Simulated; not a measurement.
Theory: DFT PBE, scalar-relativistic, plane waves, PAW. Settings: cutoff 420 eV, Γ-centred meshes spaced at most about 0.3 Å⁻¹, and about 0.25 Å⁻¹ or finer for metals (2π included), Gaussian smearing. No spin polarisation.

Each guess is relaxed in cell and atoms at zero pressure, on a coarse mesh first where it starts far from rest and then on a converged one. The steps can't lower the symmetry of the start, but it can rise. Energies are static (0 K, no zero-point motion).

Two unrelaxed guesses for CsAs:

A.

```
CELL_PARAMETERS angstrom
4.10943 0.00000 0.00000
-2.05471 3.55887 0.00000
0.00000 0.00000 6.02404
ATOMIC_POSITIONS crystal
Cs 0.00000 0.00000 0.50000
As 0.00000 0.00000 0.00000
```

B.

```
CELL_PARAMETERS angstrom
0.00000 3.44717 3.44717
3.44717 0.00000 3.44717
3.44717 3.44717 0.00000
ATOMIC_POSITIONS crystal
Cs 0.00000 0.00000 0.00000
As 0.75000 0.75000 0.75000
```

Question: Where do they end, and which end is lower?

Answer: A ends lower, by 68 meV/atom. A: P6/mmm at 44.1 Å³/atom → P6/mmm at 40.0 Å³/atom; B: F-43m at 41.0 Å³/atom → F-43m (zinc blende type) at 69.6 Å³/atom. Counting As atoms around Cs (those within 1.25 times the shortest such distance or 1.15 times the sum of covalent radii, 1.27 where that leaves under three), the end of A has Cs 2 and the end of B has Cs 4. End of A. Conventional cell: a = 3.705 Å, c = 6.725 Å. Cs is surrounded by 2 As at 3.36 Å and 6 Cs at 3.71 Å; As has 2 Cs at 3.36 Å and 6 As at 3.71 Å. End of B. Conventional cell: a = 8.226 Å. Cs is surrounded by 4 As at 3.56 Å; around As lie 4 Cs at 3.56 Å.

Ends held by symmetry can be saddle points. Neither end is the lowest form computed: that has space group P-62m (No. 189), is reached from a cell as deposited in COD and lies 1.12 eV/atom below the better end. Even the lowest of the cells shown lies +0.70 eV/atom against the elements. Some candidate types were left out of the draw beforehand, so a known form may be missing.
